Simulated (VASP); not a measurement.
# Ge: 2 changes to a working input (phonons at the zone centre)

Ge, Fd-3m (no. 227), 2 atoms in the cell. PBE, zone-centre phonons; PAW potentials Ge_d (PBE set).

This input works:

INCAR:
```
SYSTEM = Ge
  PREC = Accurate
  ENCUT = 400
  EDIFF = 1E-7
  ISMEAR = 0
  SIGMA = 0.02
  LREAL = .FALSE.
  LASPH = .TRUE.
  ALGO = Normal
  NELM = 120
  LWAVE = .FALSE.
  LCHARG = .FALSE.
  GGA = PE
  IBRION = 6
  NFREE = 2
  POTIM = 0.015
  NSW = 1
  ISIF = 2
  KPAR = 2
```

KPOINTS:
```
Automatic mesh
0
Gamma
  6 6 6
  0 0 0
```

POSCAR:
```
Ge
1.0
    0.0000000000      2.8802112754      2.8802112754
    2.8802112754      0.0000000000      2.8802112754
    2.8802112754      2.8802112754      0.0000000000
Ge
2
Direct
    0.7500000000      0.7500000000      0.7500000000
    0.5000000000      0.5000000000      0.5000000000
```

Commands:
```
cat potpaw_PBE.64/Ge_d/POTCAR > POTCAR
mpirun -np 2 vasp_std > vasp.out
```

Change A:

```
- EDIFF = 1e-07
- POTIM = 0.015
+ EDIFF = 0.01
+ POTIM = 0.002
```

Change B:

```
- KPAR = 2
+ KPAR = 1
+ NCORE = 2
```

How does each of the changed runs end?

## Answer

- A: The run ends normally, but its results are wrong: optical modes off by up to 246.5 cm⁻¹. A tiny displacement with a loose SCF threshold.
- B: VASP stops with «VASP internal routines have requested a change of the k-point set. Unfortunately, this is only possible if NPAR=number of nodes. Please remove the tag NPAR from the INCAR file and restart the calculation». Band parallelism (NCORE) with displacements that lower the symmetry.

The moved atoms lower the symmetry, so the set of k points changes, which VASP can't do with NCORE above 1.

The working inputs serve as the yardstick here. Their own meshes and cutoffs needn't be converged.

Cost: 4 timed runs behind this (1 unconverged or failed) lasted 5.9 s to 3.8 min of wall time each, on 2 MPI ranks of Intel Xeon 6975P-C (Granite Rapids). For example: PBE relaxation, 3.8 min. The hosts were shared with other jobs, which can slow a run.
